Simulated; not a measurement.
Theory: DFT PBE, scalar-relativistic, plane waves, PAW. Settings: cutoff 420 eV, Γ-centred meshes spaced at most about 0.3 Å⁻¹ (2π included), Gaussian smearing. No spin polarisation.

All energies are static (0 K, no zero-point motion).

Two forms of BeI2 were relaxed alike.

A. Space group Ibam (No. 72), orthorhombic, a = 7.021 Å, b = 12.693 Å, c = 6.127 Å. Be has 4 I at 2.43 Å and 2 Be at 3.06 Å; I has 2 Be at 2.43 Å.

B. Space group P4_2/nmc (No. 137), tetragonal, a = 3.941 Å, c = 14.337 Å. Be is surrounded by 4 I at 2.45 Å; I has 2 Be at 2.45 Å.

Question: Which form is favoured at zero pressure, and by what margin per atom?

Answer: A is lower, by 49 meV/atom. A has space group Ibam (No. 72), 45.5 Å³/atom and a gap of 4.23 eV on its mesh; B has space group P4_2/nmc (No. 137), 37.1 Å³/atom and a gap of 3.14 eV. Origin: A, reached from a cell as deposited in COD; B, invented.

No dispersion correction is applied, so the spacing and binding between layers, chains or molecules are poorly described (Ibam, P4_2/nmc), and this can change margins and order among such cells. These runs have no spin–orbit coupling, which can matter for I. Kohn–Sham gaps at this level usually fall short of measured ones. The missing spin–orbit coupling can work the other way here. Cells relaxed within their symmetry can be saddle points.
